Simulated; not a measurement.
**Exact exchange in P₂Ru: computed gaps and pressures at one geometry**

```yaml
crystal:
  lattice:
    - [5.11289, 0.00000, 0.00000]
    - [0.00000, 5.88772, 0.00000]
    - [0.00000, 0.00000, 2.87500]
  atoms:
    - { symbol: P, position: [0.16181, 0.37247, 0.00000] }
    - { symbol: P, position: [0.83819, 0.62753, 0.00000] }
    - { symbol: P, position: [0.66181, 0.12753, 0.50000] }
    - { symbol: P, position: [0.33819, 0.87247, 0.50000] }
    - { symbol: Ru, position: [0.00000, 0.00000, 0.00000] }
    - { symbol: Ru, position: [0.50000, 0.50000, 0.50000] }
```

All runs: unnamed code, plane waves and PAW, scalar-relativistic (no spin–orbit coupling), 4×2×4 k-mesh, Gaussian smearing of 0.05 eV, no spin polarisation. Semilocal reference PBE: gap 0.49 eV, pressure 3.5 GPa. The hybrids carry no U.

Problem. Order these functionals by the gap that they give, smallest first.
A. B3LYP
B. HSE06 + D3(BJ)
C. PBE0-type hybrid with an exact-exchange fraction of 0.1
D. PBE0-type hybrid with an exact-exchange fraction taken as 1/ε∞
E. r2SCAN0

Solution. D (0.73 eV), C (0.96 eV), B (1.08 eV), A (1.49 eV), E (1.86 eV).

Problem. What are the full results?

Solution. 
```tsv
functional	gap	pressure (GPa)	cutoff (eV)	core-seconds
PBE0-type hybrid with an exact-exchange fraction taken as 1/ε∞	0.73 eV	2.1	420	230
PBE0-type hybrid with an exact-exchange fraction of 0.1	0.96 eV	0.8	420	66
HSE06 + D3(BJ)	1.08 eV	-9.5	420	73
B3LYP	1.49 eV	7.1	420	69
r2SCAN0	1.86 eV	-3.9	500	120
```

In the PBE0 form the gap grows almost linearly with the exact-exchange fraction, by 0.47 eV for each tenth. The dielectric-dependent PBE0 form takes the fraction 0.052 = 1/ε∞, that is ε∞ = 19.4. On shared hosts the hybrid runs at the reference's cutoff took roughly 15 to 54 times the core time of the semilocal one on the same mesh, with some more bands.

Caveats: at least one run has a pressure over 8 GPa or diagonal stresses over 5 GPa apart; core times come from shared hosts and scatter; gaps are read on a coarse mesh; stress loosely converged.

Every hybrid opens the gap beyond the PBE value, but the ordering reflects the range of exact exchange as well as its amount. HSE06 lies below B3LYP despite its larger nominal fraction, because it removes the long-range part; D3 cannot alter the gap at fixed geometry. Formally, the P–P pairs leave Ru(IV) with a low-spin d⁴ shell, so the gap probably separates filled and empty Ru 4d states mixed with P 3p. Nonlocal exchange lowers the former relative to the latter.

The large ε∞ of 19.4 implies strong screening, which favours the modest opening to 0.73 eV over the wider gaps from unscreened hybrids. If that constant derives from the semilocal band structure, however, it is probably too large and the corresponding exchange fraction too small. Pressure does not follow the gap: B3LYP gives 7.1 GPa, whereas r2SCAN0, with a wider gap, gives -3.9 GPa. A larger gap therefore does not imply a consistent change in equilibrium volume. The spread in gaps measures sensitivity to the functional, not accuracy against experiment.

Hardware used for the timed runs behind this: 4 threads of Arm Neoverse V1. The machines were shared, and the program was a development build.
